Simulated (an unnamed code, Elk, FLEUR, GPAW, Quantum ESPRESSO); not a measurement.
## Sb: energy against volume and a worked fit

```cif
data_structure
_symmetry_space_group_name_H-M 'Fm-3m'
_symmetry_Int_Tables_number 225
_cell_length_a 4.7425
_cell_length_b 4.7425
_cell_length_c 4.7425
_cell_angle_alpha 90.000
_cell_angle_beta 90.000
_cell_angle_gamma 90.000
_cell_volume 106.66
loop_
_atom_site_label
_atom_site_type_symbol
_atom_site_symmetry_multiplicity
_atom_site_Wyckoff_symbol
_atom_site_fract_x
_atom_site_fract_y
_atom_site_fract_z
_atom_site_occupancy
Sb1 Sb 4 a 0.00000 0.00000 0.00000 1
```

This isn't the form of Sb at room conditions, which is rhombohedral.

The cell was scaled at fixed shape and fractions and run with FLEUR, all-electron, FLAPW; PBEsol, k mesh 10 × 10 × 10 on the cell of 1 atom, fermi-dirac occupations of 0.05 eV, no spin polarisation, no spin-orbit coupling. Energies are those that the program minimises, any entropy of the smearing included. For a metal such a mesh isn't converged to the digits shown.

| V (Å³/atom) | energy over the lowest row (meV/atom) |
| --- | --- |
| 25.0660 | 9.48 |
| 25.5994 | ? |
| 26.1327 | 0.00 |
| 26.6660 | 1.93 |
| 27.1993 | 7.82 |
| 27.7326 | 17.34 |
| 28.2660 | 30.21 |

Q: Fit the third-order Birch-Murnaghan form, give V0, B0 and B′, and predict the energy left open.

A: With y = (V0/V)^(2/3), E = E0 + (9 V0 B0/16) [(y - 1)³ B′ + (y - 1)² (6 - 4y)]. Least squares through the rows shown give V0 = 26.1535 Å³/atom, E0 = 0.00 meV, B0 = 63.32 GPa (1 eV/Å³ = 160.218 GPa) and B′ = 3.21, with a largest miss of 0.00 meV. At V = 25.5994 the form with these constants gives 2.39 meV; the run gave 2.34 meV an atom. Other set-ups at this level, from all their volumes (Å³/atom, GPa): Elk, all-electron APW+lo, large basis: V0 26.153, B0 63.7; GPAW, PAW data sets generated for this functional: V0 26.011, B0 63.28; the unnamed code, all-electron LAPW, scalar-relativistic: V0 26.150, B0 63.45; Quantum ESPRESSO, GBRV 1.5 PBEsol: V0 26.210, B0 63.75.

Wall-clock times, where recorded: PBEsol equation of state in the unnamed code, 20 s on one thread, on Arm Neoverse V2 or Intel Xeon 6975P-C (Granite Rapids). The times give a sense of scale. The hosts were shared with other jobs. The unnamed code was a development build. The version of Quantum ESPRESSO was 7.5.
